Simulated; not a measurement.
All numbers below come from an electronic-structure code, DFT PBE, scalar-relativistic, plane waves, PAW. All cells share a 420 eV cutoff and Γ-centred k meshes spaced about 0.3 Å⁻¹ or finer (0.25 for metals, 2π included). No spin polarisation. Cell and atoms relax within the symmetry of the start, first on a coarse mesh.

One candidate of a structure search for LaHg2 was a random cell (R-3m), with a guessed size:

```cif
data_structure
_symmetry_space_group_name_H-M 'P 1'
_symmetry_Int_Tables_number 1
_cell_length_a 4.6423
_cell_length_b 4.6423
_cell_length_c 4.6423
_cell_angle_alpha 68.902
_cell_angle_beta 68.902
_cell_angle_gamma 68.902
_cell_volume 83.98
loop_
_atom_site_label
_atom_site_type_symbol
_atom_site_fract_x
_atom_site_fract_y
_atom_site_fract_z
_atom_site_occupancy
La1 La 0.00000 0.00000 0.00000 1
Hg1 Hg 0.26836 0.26836 0.26836 1
Hg2 Hg 0.73164 0.73164 0.73164 1
```

Q: Where does the relaxation end?

A: It goes from R-3m at 28.0 Å³/atom to R-3m at 29.0 Å³/atom. Conventional cell: a = 5.608 Å, c = 9.571 Å. La is surrounded by 8 Hg at 3.24–3.29 Å, 6 Hg at 4.48 Å and 6 La at 4.55 Å; around Hg lie 1 Hg at 3.00 Å, 4 La at 3.24–3.29 Å and 3 Hg at 3.24 Å.

```cif
data_structure
_symmetry_space_group_name_H-M 'P 1'
_symmetry_Int_Tables_number 1
_cell_length_a 4.5457
_cell_length_b 4.5457
_cell_length_c 4.5457
_cell_angle_alpha 76.179
_cell_angle_beta 76.179
_cell_angle_gamma 76.179
_cell_volume 86.90
loop_
_atom_site_label
_atom_site_type_symbol
_atom_site_fract_x
_atom_site_fract_y
_atom_site_fract_z
_atom_site_occupancy
La1 La 0.00000 0.00000 0.00000 1
Hg1 Hg 0.34350 0.34350 0.34350 1
Hg2 Hg 0.65650 0.65650 0.65650 1
```

Q: How far does this end lie above the lowest LaHg2 cell of the search, and what is that cell?

A: It lies 49 meV/atom above the lowest cell, into which a cell as deposited in COD also relaxes. Space group P6/mmm (No. 191), hexagonal, a = 5.085 Å, c = 3.620 Å. La is surrounded by 12 Hg at 3.45 Å and 2 La at 3.62 Å; Hg is surrounded by 3 Hg at 2.94 Å, 6 La at 3.45 Å and 2 Hg at 3.62 Å. Counting all near atoms (those within 1.25 times the shortest distance at each site; a plus sign parts nearer from farther groups), the guess's end has La 8, Hg 8 and the lowest cell has La 14, Hg 3+8. The lowest cell has 27.0 Å³/atom and no gap on its mesh; the guess's end has none either. The guess's end came back after random moves of its atoms, so it may be a metastable form.

Spin–orbit coupling, which can matter for Hg, is left out. Forms with larger cells weren't tried and may lie lower. Some types were kept out of the candidates beforehand, so the set may lack a known form.

Cost: 5 of the runs behind this (PBE cell relaxation; inputs of 3 atoms) needed 9 to 41 s of wall time each (median 29 s), on one thread of AMD EPYC 9R45 (Zen 5). Launch command: `dft run input.yaml --threads 1 --pin off --max-ram 2560MiB --backend cpu --events-out ev --progress --plain --runs-dir out`. The hosts were shared, and the program was a development build.
